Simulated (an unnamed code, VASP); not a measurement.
**Two plane-wave programs on EuS**

```
CELL_PARAMETERS angstrom
0.00000 2.97850 2.97850
2.97850 0.00000 2.97850
2.97850 2.97850 0.00000
ATOMIC_POSITIONS crystal
Eu 0.00000 0.00000 0.00000
S 0.50000 0.50000 0.50000
```

Alike in both runs: task band structure; functional PBE; k mesh 8 × 8 × 8; occupations fermi-dirac, width 0.05 eV; collinear spin, ferromagnetic start.

```csv
,VASP,unnamed code
version,VASP 6.6.1,unnamed code
potentials or method,"VASP PAW PBE potentials, release 64 (Eu, S)",unnamed-code PAW
plane-wave cutoff (eV),520,420
valence electrons in the cell,23,23
```

```csv
,VASP,unnamed code,unnamed code less VASP
gap on the k mesh at the Fermi level (eV),none,none,-
pressure (GPa),-2.8,-2.5,+0.33
net moment per atom (μB),3.49,3.49,+0.002
size of the moment on the site where the two differ most (μB),6.59,6.76,+0.172
```

Site moments also hang on the region over which each program counts them. A gap of «none» marks a metal or a gap that the smearing closes.

Caveats: spin-orbit coupling is left out, which moves the levels of the heavy elements; a cell with one magnetic atom can't hold antiferromagnetic order, which such compounds often take; without U or exact exchange the f levels are misplaced, which can close gaps and shift moments and volumes. The state reached can hang on the start; a lower one may exist.

Cost of the runs:

- unnamed code: 5.3 s of wall time on 2 threads of an Arm Neoverse V2, started by `dft run input.yaml --threads 2 --pin off --max-ram 5632MiB --backend cpu --events-out ev --progress --plain --runs-dir out`.

Each time is that of a single run on a host shared with other jobs, which can slow it. A time includes anything else that the run computed. The unnamed code was a development build.
